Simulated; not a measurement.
## Barrier of one jump, B in TiSi2

Theory: DFT PBE, scalar-relativistic, plane waves, PAW. Run with 420 eV cutoff, 4×4×4 k-mesh, shifted by half a step, Gaussian smearing of 0.10 eV, no spin polarisation.

In a supercell of 24 host sites, interstitial B hops to an equivalent place, moving 2.45 Å between the relaxed ends. Climbing-image nudged elastic band at fixed cell with images 0 (start) to 6 (end), the path measured over all atoms, converged to 0.05 eV/Å; the order of the saddle wasn't checked, and the small cell leaves errors of about a tenth of an eV. At the top the atom squeezes straight between two others, where symmetry can hold a band on a ridge, so a bent path, such as one by way of a neighbouring hole, may have a much lower barrier.

Start:

```xyz
25
Lattice="4.8077 4.1352 4.2796 -4.8077 4.1352 -4.2796 -4.8077 -4.1352 4.2796" Properties=species:S:1:pos:R:3 pbc="T T T"
Ti   -1.1891    2.0531    2.1560
Ti   -5.9849    2.1289    2.1517
Ti   -3.6256   -2.1245    2.1518
Ti   -3.6136    2.0866   -2.1236
Ti   -2.3540   -0.0063   -0.0323
Ti   -7.2564    0.0109   -0.0322
Ti    0.0025    0.0022    4.3038
Ti    0.0025    4.1374   -0.0245
Si   -3.5811    4.8334   -2.1031
Si   -3.6174    0.6752    2.0907
Si   -1.1944    4.8588    2.1355
Si   -1.4155    0.9010    6.2563
Si    1.1995    3.4162    2.1355
Si   -3.3872    3.2387    1.9766
Si   -1.2217   -0.6938    2.1765
Si   -5.9931   -0.6707    2.0908
Si   -2.4118    5.4736    0.0100
Si   -2.5001    1.3688    4.1940
Si   -4.8160    1.3428   -0.0074
Si    0.1028    1.4978    0.1490
Si   -2.3026    2.7709   -0.0856
Si   -2.3909   -1.3340    4.2896
Si    0.0133    2.7969    4.2722
Si   -0.0978    6.7769    0.1490
B     0.0025    0.0022    7.3367
```

Atom 25 jumps to (0.003, -0.002, 9.782) Å.

Problem. Give the energy along the band and the structure at its top.

Solution.
```csv
image,path (Å),E − E(0) (eV),B x (Å),B y (Å),B z (Å),force on B (eV/Å)
0,0.00,0.000,0.003,0.002,7.337,0.01
1,0.50,0.329,0.003,0.001,7.683,1.17
2,0.99,1.491,0.003,0.001,8.097,2.46
3,1.49,2.304,0.003,0.000,8.559,0.00
4,1.99,1.491,0.003,-0.001,9.021,2.46
5,2.48,0.329,0.003,-0.001,9.436,1.17
6,2.98,0.000,0.003,-0.002,9.782,0.01
```

Barrier 2.30 eV. Image 3:
```xyz
25
Lattice="4.8077 4.1352 4.2796 -4.8077 4.1352 -4.2796 -4.8077 -4.1352 4.2796" Properties=species:S:1:pos:R:3 pbc="T T T"
Ti   -1.2153    2.0673    2.1644
Ti   -6.0230    2.0679    2.1152
Ti   -3.5874   -2.0679    2.1151
Ti   -3.5874    2.0679   -2.1151
Ti   -2.3455    0.0000    0.0000
Ti   -7.2650    0.0000    0.0000
Ti    0.0025    0.0000    4.2796
Ti    0.0025    4.1352    0.0000
Si   -3.6029    4.8879   -2.1120
Si   -3.5889    0.7220    2.1324
Si   -1.2138    4.8572    2.1472
Si   -1.1997    0.7527    6.3916
Si    1.2189    3.4132    2.1472
Si   -3.6029    3.3825    2.1120
Si   -1.1997   -0.7527    2.1676
Si   -6.0216   -0.7220    2.1324
Si   -2.4301    5.4561   -0.0054
Si   -2.3726    1.3210    4.2850
Si   -4.8052    1.3303    0.0000
Si    0.0025    1.8237    0.0000
Si   -2.4301    2.8142    0.0054
Si   -2.3726   -1.3210    4.2742
Si    0.0025    2.8049    4.2796
Si    0.0025    6.4466    0.0000
B     0.0025    0.0000    8.5592
```

Cost: 1 run of about 93 core-minutes, on Intel Xeon Processor @ 2.50GHz (Skylake/Cascade Lake) (shared hosts).